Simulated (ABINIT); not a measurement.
Crystal: CaF2 (Fluorite).

```
CELL_PARAMETERS angstrom
0.00000 2.73100 2.73100
2.73100 0.00000 2.73100
2.73100 2.73100 0.00000
ATOMIC_POSITIONS crystal
Ca 0.00000 0.00000 0.00000
F 0.75000 0.75000 0.75000
F 0.25000 0.25000 0.25000
```

Base run:

```yaml
Program: ABINIT 10.8.3 (patched build)
Functional: r2SCAN
Potentials_or_basis: JTH PAW PBE v2.0
Cutoff: 762 eV
k_mesh: 8 × 8 × 8
Occupations: fermi-dirac, width 0.05 eV
Spin: no spin polarisation
```

Its results: band gap on the k mesh 7.95 eV, indirect (least direct gap 8.21 eV).

The run is repeated on the same cell with these changes: functional from r2SCAN to TB-mBJ; potentials or basis from JTH PAW PBE v2.0 to JTH PAW LDA v2.0. What comes out?

Band gap on the k mesh 10.23 eV, direct.

Caveats: the constant c of TB-mBJ comes from the pseudo density here, which moves gaps by up to 0.3 eV between sets of potentials (some runs).

Wall-clock times with 3 atoms in the input: r2SCAN band structure, 5.2 min; TB-mBJ band structure, 8.4 min. They ran on one thread of Arm Neoverse V2. Launch command: `abinit run.abi > log 2>&1`. This isn't a like-for-like benchmark. The hosts were shared with other jobs.
